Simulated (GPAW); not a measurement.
# NbC (Niobocarbide) (Fm-3m) in GPAW: reference runs

How does NbC (Niobocarbide) come out in PBE? The cell is run as given and disturbed.

All numbers are computed with GPAW 26.7.0; they aren't measurements. Logs are shortened: lines on timing, memory, paths and dates and some standing lists are left out, and cuts for length are marked. The log counts tension as positive stress, the text compression.

## (1) The structure

The structure is cubic, space group Fm-3m (No. 225). Conventional cell: a = 4.469 Å, b = 4.469 Å, c = 4.469 Å, α = 90.00°, β = 90.00°, γ = 90.00°. Around Nb (site symmetry m-3m) lie 6 C at 2.23 Å. C (site symmetry m-3m) is surrounded by 6 Nb at 2.23 Å.

## (2) Single point, PBE

run.py

```python
from ase import Atoms
from ase.dft.bandgap import bandgap
from ase.io import write
from ase.units import Bohr, GPa
from gpaw import GPAW, PW
from gpaw.elf import elf_from_dft_calculation

atoms = Atoms(['Nb', 'C'],
              cell=[[0.0, 2.23455, 2.23455],
                    [2.23455, 0.0, 2.23455],
                    [2.23455, 2.23455, 0.0]],
              scaled_positions=[[0.0, 0.0, 0.0],
                                [0.5, 0.5, 0.5]],
              pbc=True)

calc = GPAW(mode=PW(800),
            xc='PBE',
            kpts={'size': (10, 10, 10), 'gamma': True},
            occupations={'name': 'fermi-dirac', 'width': 0.05},
            nbands=19,
            convergence={'density': 1e-05, 'energy': 1e-05},
            maxiter=150,
            txt='gpaw.txt')
atoms.calc = calc
energy = atoms.get_potential_energy()
forces = atoms.get_forces()
stress = atoms.get_stress()
calc.write('gs.gpw')
write('result.traj', atoms)
print(f'Energy: {energy:.6f} eV')
print('Forces (eV/A):')
print(forces.round(4))
print('Stress (GPa):', (stress / GPa).round(3))
print('Fermi level:', round(calc.get_fermi_level(), 4), 'eV')
print(f'Gap: {bandgap(calc)[0]:.4f} eV, direct: {bandgap(calc, direct=True)[0]:.4f} eV')

# fields on the real-space grid
write('density.cube', atoms, data=calc.get_pseudo_density() * Bohr**3)
write('potential.cube', atoms, data=calc.get_electrostatic_potential())
write('elf.cube', atoms, data=elf_from_dft_calculation(calc).data)
```

Potentials or basis: GPAW PAW data sets (gpaw-data 1.2.1), pw.

Command:

```bash
> OMP_NUM_THREADS=1 python run.py
```

gpaw.txt:

```text
__  _  _
 | _ |_)|_||  |
 |__||  | ||/\| - 26.7.0

Input parameters:
  mode=PW(ecut=800.0),
  convergence={'density': 1e-05, 'energy': 1e-05},
  kpts=MonkhorstPack(size=(10, 10, 10), gamma=True),
  maxiter=150,
  nbands=19,
  occupations=Occupations(name='fermi-dirac', width=0.05),
  xc=XC(name='PBE')

Diagonalizing LCAO Hamiltonian
Converting LCAO to pw mode

              C

       Nb

Atoms  # Å, Bohr magnetons
|   | symbol |        x |        y |        z |    initial magnetic moments |
|---|--------|----------|----------|----------|-----------------------------|
| 0 |     Nb | 0.000000 | 0.000000 | 0.000000 | ( 0.0000,  0.0000,  0.0000) |
| 1 |      C | 2.234550 | 2.234550 | 2.234550 | ( 0.0000,  0.0000,  0.0000) |

Unit cell  # Å
| periodic |        x |        y |        z |  lengths |    angles |
|----------|----------|----------|----------|----------|-----------|
|      yes | 0.000000 | 2.234550 | 2.234550 | 3.160131 | 60.000000 |
|      yes | 2.234550 | 0.000000 | 2.234550 | 3.160131 | 60.000000 |
|      yes | 2.234550 | 2.234550 | 0.000000 | 3.160131 | 60.000000 |

Number of symmetries: 48
Symmetry operations  # r_c * U_cc + t_c -> r_c
|    | kind |            matrix            |
|----|------|------------------------------|
|  0 |  σ   |  1, 0, 0,  1, 0,-1,  1,-1, 0 |
|  1 |  C2  |  1, 0, 0,  1,-1, 0,  1, 0,-1 |
|  2 |  E   |  1, 0, 0,  0, 1, 0,  0, 0, 1 |
|  3 |  σ   |  1, 0, 0,  0, 0, 1,  0, 1, 0 |
|  4 |  C4  |  1, 0,-1,  1, 0, 0,  1,-1, 0 |
|  5 |  S6  |  1, 0,-1,  1,-1, 0,  1, 0, 0 |
|  6 |  σ   |  1, 0,-1,  0, 1,-1,  0, 0,-1 |
|  7 |  C3  |  1, 0,-1,  0, 0,-1,  0, 1,-1 |
|  8 |  S6  |  1,-1, 0,  1, 0, 0,  1, 0,-1 |
|  9 |  C4  |  1,-1, 0,  1, 0,-1,  1, 0, 0 |
| 10 |  C3  |  1,-1, 0,  0,-1, 1,  0,-1, 0 |
| 11 |  σ   |  1,-1, 0,  0,-1, 0,  0,-1, 1 |
| 12 |  σ   |  0, 1, 0,  1, 0, 0,  0, 0, 1 |
| 13 |  C4  |  0, 1, 0,  0, 1,-1, -1, 1, 0 |
| 14 |  C3  |  0, 1, 0,  0, 0, 1,  1, 0, 0 |
| 15 |  S6  |  0, 1, 0, -1, 1, 0,  0, 1,-1 |
| 16 |  C2  |  0, 1,-1,  1, 0,-1,  0, 0,-1 |
| 17 |  σ   |  0, 1,-1,  0, 1, 0, -1, 1, 0 |
| 18 |  S4  |  0, 1,-1,  0, 0,-1,  1, 0,-1 |
| 19 |  C4  |  0, 1,-1, -1, 1, 0,  0, 1, 0 |
| 20 |  C3  |  0, 0, 1,  1, 0, 0,  0, 1, 0 |
| 21 |  σ   |  0, 0, 1,  0, 1, 0,  1, 0, 0 |
| 22 |  S6  |  0, 0, 1,  0,-1, 1, -1, 0, 1 |
| 23 |  C4  |  0, 0, 1, -1, 0, 1,  0,-1, 1 |
| 24 |  S4  |  0, 0,-1,  1, 0,-1,  0, 1,-1 |
| 25 |  C3  |  0, 0,-1,  0, 1,-1,  1, 0,-1 |
| 26 |  C2  |  0, 0,-1,  0,-1, 0, -1, 0, 0 |
| 27 |  S6  |  0, 0,-1, -1, 0, 0,  0,-1, 0 |
| 28 |  S4  |  0,-1, 1,  1,-1, 0,  0,-1, 0 |
| 29 |  C4  |  0,-1, 1,  0, 0, 1, -1, 0, 1 |
| 30 |  C2  |  0,-1, 1,  0,-1, 0,  1,-1, 0 |
| 31 |  σ   |  0,-1, 1, -1, 0, 1,  0, 0, 1 |
| 32 |  C3  |  0,-1, 0,  1,-1, 0,  0,-1, 1 |
| 33 |  S6  |  0,-1, 0,  0, 0,-1, -1, 0, 0 |
| 34 |  S4  |  0,-1, 0,  0,-1, 1,  1,-1, 0 |
| 35 |  C2  |  0,-1, 0, -1, 0, 0,  0, 0,-1 |
| 36 |  C2  | -1, 1, 0,  0, 1, 0,  0, 1,-1 |
| 37 |  S6  | -1, 1, 0,  0, 1,-1,  0, 1, 0 |
| 38 |  S4  | -1, 1, 0, -1, 0, 1, -1, 0, 0 |
| 39 |  C3  | -1, 1, 0, -1, 0, 0, -1, 0, 1 |
| 40 |  S6  | -1, 0, 1,  0, 0, 1,  0,-1, 1 |
| 41 |  C2  | -1, 0, 1,  0,-1, 1,  0, 0, 1 |
| 42 |  C3  | -1, 0, 1, -1, 1, 0, -1, 0, 0 |
| 43 |  S4  | -1, 0, 1, -1, 0, 0, -1, 1, 0 |
| 44 |  C2  | -1, 0, 0,  0, 0,-1,  0,-1, 0 |
| 45 |  i   | -1, 0, 0,  0,-1, 0,  0, 0,-1 |
| 46 |  σ   | -1, 0, 0, -1, 1, 0, -1, 0, 1 |
| 47 |  C2  | -1, 0, 0, -1, 0, 1, -1, 1, 0 |

BZ-sampling:
  Number of BZ points: 1000
  Number of IBZ points: 47

  Monkhorst-Pack size: [10, 10, 10]
  Monkhorst-Pack shift: [0.05, 0.05, 0.05]

K-points  # in reciprocal-cell coordinates
|     |                                coordinates |     weight |
|-----|--------------------------------------------|------------|
|   0 | (  0.00000000,   0.00000000,   0.00000000) | 0.00100000 |
|   1 | (  0.10000000,   0.10000000,   0.00000000) | 0.00600000 |
|   2 | (  0.10000000,   0.10000000,   0.10000000) | 0.00800000 |
|   3 | (  0.20000000,   0.10000000,   0.10000000) | 0.01200000 |
|   4 | (  0.20000000,   0.20000000,   0.00000000) | 0.00600000 |
|   5 | (  0.20000000,   0.20000000,   0.10000000) | 0.02400000 |
|   6 | (  0.20000000,   0.20000000,   0.20000000) | 0.00800000 |
|   7 | (  0.30000000,   0.20000000,   0.10000000) | 0.02400000 |
|   8 | (  0.30000000,   0.20000000,   0.20000000) | 0.02400000 |
|   9 | (  0.30000000,   0.30000000,   0.00000000) | 0.00600000 |
| ... |                                            |            |
|  46 | (  0.50000000,   0.50000000,   0.50000000) | 0.00400000 |

Plane wave coefficients: 1167
Cutoff: 800.0 eV

Spin-components: 1 (collinear spins)
Bands:           19
Projectors:      11
Spin-degeneracy: 2
Datatype:        complex128

Density:
  Valence electrons: 17.0
  Components: 1
  Grid points: [21 21 21]
  Charge: 0.0  # |e|

Potential:
  Grid points: [21 21 21]

species:
  Nb:
    name:    Niobium
    Z:       41.0
    valence: 13
    core:    28
    charge:  0.0  # [|e|]
    compensation charges:
      type: gauss
      rc: 0.40  # [Å]
      lmax: 2
    cutoffs:
      filter: 2.35  # [Å]
      core: 1.51  # [Å]
    projectors
    | kind |    occ | energy [eV] | rcut [Å] |
    |------|--------|-------------|----------|
    |   4s |  2.000 |     -58.361 |    1.323 |
    |   5s |  1.000 |      -3.980 |    1.323 |
    |   4p |  6.000 |     -34.526 |    1.323 |
    |   5p |  0.000 |      -1.111 |    1.323 |
    |   4d |  4.000 |      -3.041 |    1.244 |
    |    d |        |      24.171 |    1.244 |

    Using partial waves for Nb as LCAO basis

  C:
    name:    Carbon
    Z:       6.0
    valence: 4
    core:    2
    charge:  0.0  # [|e|]
    compensation charges:
      type: gauss
      rc: 0.20  # [Å]
      lmax: 2
    cutoffs:
      filter: 1.14  # [Å]
      core: 1.14  # [Å]
    projectors
    | kind |    occ | energy [eV] | rcut [Å] |
    |------|--------|-------------|----------|
    |   2s |  2.000 |     -13.751 |    0.635 |
    |   2p |  2.000 |      -5.284 |    0.635 |
    |    s |        |      13.461 |    0.635 |
    |    p |        |      21.927 |    0.635 |
    |    d |        |       0.000 |    0.635 |

    Using partial waves for C as LCAO basis

Reference energy: -104933.775905  # eV

eigensolver:
  PPCG
  Converge bands: occupied
  niter=2

density mixing:
  MSR1-Mixer
  Pratt-step length: 0.05
  Maximum mixing coefficient: 0.75
  Old densities: 10
  SVD Regularization: 0.005
  Good broyden scale: 1.0
  Trust region scale: 1.0
  Backstep threshold: 4.0
  History deletion threshold: 6.0
  Fourier metric: weight=20.0, sigma=0.015

occupation numbers:
  Fermi-Dirac:
    width: 0.0500  # eV

poisson solver:
  ecut: 6400.0  # eV

xc functional:
  name: PBE with 2 nearest neighbor stencil

convergence criteria:
- Maximum integral of absolute [dens]ity change: 1e-05 electrons / valence electron
- Maximum [total energy] change in last 3 cyles: 1e-05 eV / valence electron
- Maximum integral of absolute [eigenst]ate change: 4e-08 eV^2 / valence electron
maximum number of iterations: 150

SCF iterations
|iter     | |      energy | eigst |  dens |
|---------|-|-------------|-------|-------|
|iter:   1| |  -24.597583 | +0.09 |       |
|iter:   2| |  -23.434066 | -2.17 | -0.73 |
|iter:   3| |  -20.765270 | -1.09 | -0.80 |
|iter:   4| |  -20.734906 | -2.74 | -1.56 |
|iter:   5| |  -20.736286 | -2.91 | -1.82 |
|iter:   6| |  -20.735073 | -4.38 | -2.49 |
|iter:   7| |  -20.735099 | -6.19 | -3.19 |
|iter:   8| |  -20.735100c| -7.49c| -3.92 |
|iter:   9| |  -20.735100c| -8.21c| -4.72 |
|iter:  10| |  -20.735100c| -9.54c| -5.78c|

Converged in 10 steps
Energy contributions relative to reference atoms: (reference = -104933.775905)

Energy contributions:
  Kinetic:           8.874554
  Coulomb:         -14.492084
  Zero:             -0.102552
  External:          0.000000
  Xc:              -15.013595
  Entropy:          -0.002847
  Spinorbit:         0.000000
  ----------------------------
  Free energy:     -20.736524
  Extrapolated:    -20.735100

dipole moment: (-16.369329, -16.369329, -16.369329)  # |e|*Ang

Fermi level: 13.229
Eigenvalues  # (at kpt = [0.000, 0.000, 0.000])
| band index |      eig [eV] | occ [0-2] |
|------------|---------------|-----------|
|          0 |       -42.485 |     2.000 |
|        ... |               |           |
|          3 |       -18.234 |     2.000 |
|          4 |        -0.132 |     2.000 |
|          5 |        11.984 |     2.000 |
|          6 |        11.984 |     2.000 |
|          7 |        11.984 |     2.000 |
|          8 |        13.079 |     1.906 |
[... 8 lines left out ...]
|         17 |        35.428 |     0.000 |
|         18 |        39.704 |     0.000 |

No gap
No difference between direct/indirect transitions

Forces  # eV/Ang
|       x |        y |        z |
|---------|----------|----------|
| 0.00000 | -0.00000 |  0.00000 |  # Nb   0
| 0.00000 | -0.00000 | -0.00000 |  # C    1

Stress tensor  # eV/Ang^3
|         x |         y |         z |
|-----------|-----------|-----------|
| -0.010008 | -0.000000 | -0.000000 |
| -0.000000 | -0.010008 | -0.000000 |
| -0.000000 | -0.000000 | -0.010008 |

# Writing to gs.gpw (mode='')
```

Run time: 34 s. Hardware: 1 thread of Intel Xeon Platinum 8259CL at 2.50GHz (Skylake/Cascade Lake), shared host; peak memory 0.16 GiB.

Results:

```yaml
Free_energy: -20.7365 eV
Pressure: 1.6 GPa
Band_gap_on_the_k_mesh: none (metal or under the smearing width)
```

## (3) Single point, PBE (atoms moved at random, drawn with an rms of 0.05 Å)

run.py: that of step 2 with these lines changed.

```diff
@@ -3,5 +3,4 @@
 from ase.io import write
-from ase.units import Bohr, GPa
+from ase.units import GPa
 from gpaw import GPAW, PW
-from gpaw.elf import elf_from_dft_calculation
 
@@ -11,4 +10,4 @@
                     [2.23455, 2.23455, 0.0]],
-              scaled_positions=[[0.0, 0.0, 0.0],
-                                [0.5, 0.5, 0.5]],
+              scaled_positions=[[-0.004261, 0.000331, 0.00776],
+                                [0.509175, 0.516459, 0.48787]],
               pbc=True)
@@ -35,6 +34 @@
 print(f'Gap: {bandgap(calc)[0]:.4f} eV, direct: {bandgap(calc, direct=True)[0]:.4f} eV')
-
-# fields on the real-space grid
-write('density.cube', atoms, data=calc.get_pseudo_density() * Bohr**3)
-write('potential.cube', atoms, data=calc.get_electrostatic_potential())
-write('elf.cube', atoms, data=elf_from_dft_calculation(calc).data)
```

Potentials or basis: GPAW PAW data sets (gpaw-data 1.2.1), pw.

Command:

```bash
> OMP_NUM_THREADS=1 python run.py
```

gpaw.txt:

```text
__  _  _
 | _ |_)|_||  |
 |__||  | ||/\| - 26.7.0

Input parameters:
  mode=PW(ecut=800.0),
  convergence={'density': 1e-05, 'energy': 1e-05},
  kpts=MonkhorstPack(size=(10, 10, 10), gamma=True),
  maxiter=150,
  nbands=19,
  occupations=Occupations(name='fermi-dirac', width=0.05),
  xc=XC(name='PBE')

Diagonalizing LCAO Hamiltonian
Converting LCAO to pw mode

              C

       Nb

Atoms  # Å, Bohr magnetons
|   | symbol |        x |        y |         z |    initial magnetic moments |
|---|--------|----------|----------|-----------|-----------------------------|
| 0 |     Nb | 0.018080 | 0.007819 | -0.008782 | ( 0.0000,  0.0000,  0.0000) |
| 1 |      C | 2.244223 | 2.227947 |  2.291830 | ( 0.0000,  0.0000,  0.0000) |

Unit cell  # Å
| periodic |        x |        y |        z |  lengths |    angles |
|----------|----------|----------|----------|----------|-----------|
|      yes | 0.000000 | 2.234550 | 2.234550 | 3.160131 | 60.000000 |
|      yes | 2.234550 | 0.000000 | 2.234550 | 3.160131 | 60.000000 |
|      yes | 2.234550 | 2.234550 | 0.000000 | 3.160131 | 60.000000 |

Number of symmetries: 1
Symmetry operations  # r_c * U_cc + t_c -> r_c
|   | kind |            matrix            |
|---|------|------------------------------|
| 0 |  E   |  1, 0, 0,  0, 1, 0,  0, 0, 1 |

BZ-sampling:
  Number of BZ points: 1000
  Number of IBZ points: 504

  Monkhorst-Pack size: [10, 10, 10]
  Monkhorst-Pack shift: [0.05, 0.05, 0.05]

K-points  # in reciprocal-cell coordinates
|     |                                coordinates |     weight |
|-----|--------------------------------------------|------------|
|   0 | (  0.00000000,   0.00000000,   0.00000000) | 0.00100000 |
|   1 | (  0.00000000,   0.00000000,   0.10000000) | 0.00200000 |
|   2 | (  0.00000000,   0.00000000,   0.20000000) | 0.00200000 |
|   3 | (  0.00000000,   0.00000000,   0.30000000) | 0.00200000 |
|   4 | (  0.00000000,   0.00000000,   0.40000000) | 0.00200000 |
|   5 | (  0.00000000,   0.00000000,   0.50000000) | 0.00100000 |
|   6 | (  0.00000000,   0.10000000,  -0.40000000) | 0.00200000 |
|   7 | (  0.00000000,   0.10000000,  -0.30000000) | 0.00200000 |
|   8 | (  0.00000000,   0.10000000,  -0.20000000) | 0.00200000 |
|   9 | (  0.00000000,   0.10000000,  -0.10000000) | 0.00200000 |
| ... |                                            |            |
| 503 | (  0.50000000,   0.50000000,   0.50000000) | 0.00100000 |

Plane wave coefficients: 1167
Cutoff: 800.0 eV

Spin-components: 1 (collinear spins)
Bands:           19
Projectors:      11
Spin-degeneracy: 2
Datatype:        complex128

Density:
  Valence electrons: 17.0
  Components: 1
  Grid points: [21 21 21]
  Charge: 0.0  # |e|

Potential:
  Grid points: [21 21 21]

species:
  Nb:
    name:    Niobium
    Z:       41.0
    valence: 13
    core:    28
    charge:  0.0  # [|e|]
    compensation charges:
      type: gauss
      rc: 0.40  # [Å]
      lmax: 2
    cutoffs:
      filter: 2.35  # [Å]
      core: 1.51  # [Å]
    projectors
    | kind |    occ | energy [eV] | rcut [Å] |
    |------|--------|-------------|----------|
    |   4s |  2.000 |     -58.361 |    1.323 |
    |   5s |  1.000 |      -3.980 |    1.323 |
    |   4p |  6.000 |     -34.526 |    1.323 |
    |   5p |  0.000 |      -1.111 |    1.323 |
    |   4d |  4.000 |      -3.041 |    1.244 |
    |    d |        |      24.171 |    1.244 |

    Using partial waves for Nb as LCAO basis

  C:
    name:    Carbon
    Z:       6.0
    valence: 4
    core:    2
    charge:  0.0  # [|e|]
    compensation charges:
      type: gauss
      rc: 0.20  # [Å]
      lmax: 2
    cutoffs:
      filter: 1.14  # [Å]
      core: 1.14  # [Å]
    projectors
    | kind |    occ | energy [eV] | rcut [Å] |
    |------|--------|-------------|----------|
    |   2s |  2.000 |     -13.751 |    0.635 |
    |   2p |  2.000 |      -5.284 |    0.635 |
    |    s |        |      13.461 |    0.635 |
    |    p |        |      21.927 |    0.635 |
    |    d |        |       0.000 |    0.635 |

    Using partial waves for C as LCAO basis

Reference energy: -104933.775905  # eV

eigensolver:
  PPCG
  Converge bands: occupied
  niter=2

density mixing:
  MSR1-Mixer
  Pratt-step length: 0.05
  Maximum mixing coefficient: 0.75
  Old densities: 10
  SVD Regularization: 0.005
  Good broyden scale: 1.0
  Trust region scale: 1.0
  Backstep threshold: 4.0
  History deletion threshold: 6.0
  Fourier metric: weight=20.0, sigma=0.015

occupation numbers:
  Fermi-Dirac:
    width: 0.0500  # eV

poisson solver:
  ecut: 6400.0  # eV

xc functional:
  name: PBE with 2 nearest neighbor stencil

convergence criteria:
- Maximum integral of absolute [dens]ity change: 1e-05 electrons / valence electron
- Maximum [total energy] change in last 3 cyles: 1e-05 eV / valence electron
- Maximum integral of absolute [eigenst]ate change: 4e-08 eV^2 / valence electron
maximum number of iterations: 150

SCF iterations
|iter     | |      energy | eigst |  dens |
|---------|-|-------------|-------|-------|
|iter:   1| |  -24.570332 | +0.09 |       |
|iter:   2| |  -23.407037 | -2.17 | -0.73 |
|iter:   3| |  -20.737678 | -1.09 | -0.80 |
|iter:   4| |  -20.708839 | -2.76 | -1.56 |
|iter:   5| |  -20.710166 | -2.91 | -1.82 |
|iter:   6| |  -20.709070 | -4.41 | -2.51 |
|iter:   7| |  -20.709094 | -6.14 | -3.19 |
|iter:   8| |  -20.709096c| -7.48c| -3.92 |
|iter:   9| |  -20.709096c| -8.58c| -4.69 |
|iter:  10| |  -20.709096c| -9.76c| -5.74c|

Converged in 10 steps
Energy contributions relative to reference atoms: (reference = -104933.775905)

Energy contributions:
  Kinetic:           9.180531
  Coulomb:         -14.726508
  Zero:             -0.103765
  External:          0.000000
  Xc:              -15.057906
  Entropy:          -0.002895
  Spinorbit:         0.000000
  ----------------------------
  Free energy:     -20.710543
  Extrapolated:    -20.709096

dipole moment: (-16.174910, 0.082361, -0.086542)  # |e|*Ang

Fermi level: 13.238
Eigenvalues  # (at kpt = [0.000, 0.000, 0.000])
| band index |      eig [eV] | occ [0-2] |
|------------|---------------|-----------|
|          0 |       -42.478 |     2.000 |
|        ... |               |           |
|          2 |       -18.226 |     2.000 |
|          3 |       -18.226 |     2.000 |
|          4 |        -0.129 |     2.000 |
|          5 |        11.816 |     2.000 |
|          6 |        11.829 |     2.000 |
|          7 |        11.988 |     2.000 |
[... 9 lines left out ...]
|         17 |        35.441 |     0.000 |
|         18 |        39.630 |     0.000 |

No gap
No difference between direct/indirect transitions

Forces  # eV/Ang
|        x |        y |        z |
|----------|----------|----------|
| -0.09155 | -0.15775 |  0.74460 |  # Nb   0
|  0.09156 |  0.15775 | -0.74458 |  # C    1

Stress tensor  # eV/Ang^3
|         x |         y |         z |
|-----------|-----------|-----------|
| -0.010091 |  0.000056 | -0.000019 |
|  0.000056 | -0.010478 | -0.000019 |
| -0.000019 | -0.000019 | -0.021135 |

# Writing to gs.gpw (mode='')
```

Run time: 4.9 min. Hardware: 1 thread of Intel Xeon Platinum 8259CL at 2.50GHz (Skylake/Cascade Lake), shared host; peak memory 0.45 GiB.

Results:

* Free energy: -20.7105 eV
* Pressure: 2.2 GPa
* Largest force: 0.767 eV/Å
* Band gap on the k mesh: none (metal or under the smearing width)

Forces in eV/Å, atoms in the order of the input:
```
Nb  -0.092 -0.158  0.745
C    0.092  0.158 -0.745
```

Stress tensor (GPa, compression positive):
```
 1.62 -0.01  0.00
-0.01  1.68  0.00
 0.00  0.00  3.39
```
